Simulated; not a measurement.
# BaTiO3: the effect of functional

BaTiO3:

```
Ba Ti O
1.0
     3.99980    0.00000    0.00000
     0.00000    3.99980    0.00000
     0.00000    0.00000    4.01800
Ba Ti O
1 1 3
Direct
  0.00000 0.00000 0.00000
  0.50000 0.50000 0.49000
  0.00000 0.50000 0.51700
  0.50000 0.00000 0.51700
  0.50000 0.50000 0.01900
```

Alike in all runs:

| Quantity | Value |
| --- | --- |
| Program | unnamed code |
| Task | band structure |
| Potentials or basis | all-electron LAPW, scalar-relativistic |
| Basis error allowed | 0.002 eV/atom |
| k mesh | 7 × 7 × 7 |
| Occupations | fermi-dirac, width 0.05 eV |
| Spin | no spin polarisation |

Q: One run gave: gap on the mesh 1.95 eV; pressure 8.1 GPa; largest force 0.24 eV/Å. Which functional did it use?
A. BLYP
B. PBEsol
C. PBE
D. r2SCAN
E. revPBE

A: A.

| functional | cutoff | gap on the mesh (eV) | pressure (GPa) | largest force (eV/Å) |
| --- | --- | --- | --- | --- |
| PBE | 400 eV (chosen from the basis error) | 1.92 | 2.4 | 0.31 |
| LDA | 400 eV (chosen from the basis error) | 1.84 | -8.5 | 0.42 |
| PBEsol | 400 eV (chosen from the basis error) | 1.88 | -3.8 | 0.36 |
| RPBE | 399 eV (chosen from the basis error) | 1.96 | 6.7 | 0.30 |
| revPBE | 400 eV (chosen from the basis error) | 1.95 | 5.5 | 0.31 |
| BLYP | 400 eV (chosen from the basis error) | 1.95 | 8.1 | 0.24 |
| r2SCAN | 400 eV (chosen from the basis error) | 2.28 | -0.8 | 0.40 |

Caveats: spin-orbit coupling is left out, which moves the levels of the heavy elements; the mesh misses the band edges, which the band path finds closer together.

Wall time of the runs with 5 atoms in the input: LDA band structure, 16 s; PBEsol band structure, 17 s; PBE band structure, 17 s; revPBE band structure, 18 s; RPBE band structure, 18 s; BLYP band structure, 19 s; r2SCAN band structure, 20 s. They ran on 4 threads of Intel Xeon 6975P-C (Granite Rapids). Each time covers all that its run computed. The hosts were shared, so the times are rough. The program was a development build.
